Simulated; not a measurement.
**W at several levels of theory**

One geometry, relaxed with PBE, and single points on it; plane waves with PAW potentials, scalar-relativistic unless the row names spin-orbit coupling. No spin polarisation. Meshes are on the primitive cell of 1 atom. Gaps are the least over mesh and band path; pressure is positive in compression. Smearing is Gaussian, 0.10 eV.

```
W
1.0
    -1.59178    1.59178    1.59178
     1.59178   -1.59178    1.59178
     1.59178    1.59178   -1.59178
W
1
Direct
  0.00000 0.00000 0.00000
```

```json
{"level": "PBE", "cutoff (eV)": "420", "k mesh": "18×18×18", "gap (eV)": "0", "pressure (GPa)": "0.0", "rough cost with bands (core-min)": "0.18"}
```

What do r2SCAN, PBE with spin-orbit coupling, LDA give on the same cell?

| level | cutoff (eV) | k mesh | gap (eV) | pressure (GPa) | rough cost with bands (core-min) |
| --- | --- | --- | --- | --- | --- |
| r2SCAN | 500 | 18×18×18 | 0 | -4.4 | 0.25 |
| PBE with spin-orbit coupling | 420 | 18×18×18 | 0 | 0.3 | 0.12 |
| LDA | 420 | 18×18×18 | 0 | -13.9 | 0.18 |

Spin-orbit coupling is left out except in a row that names it, which matters for the bands of heavy elements.

Hardware used for the timed runs behind this: one thread of Intel Xeon 6975P-C (Granite Rapids). The hosts were shared with other jobs. The program was a development build.
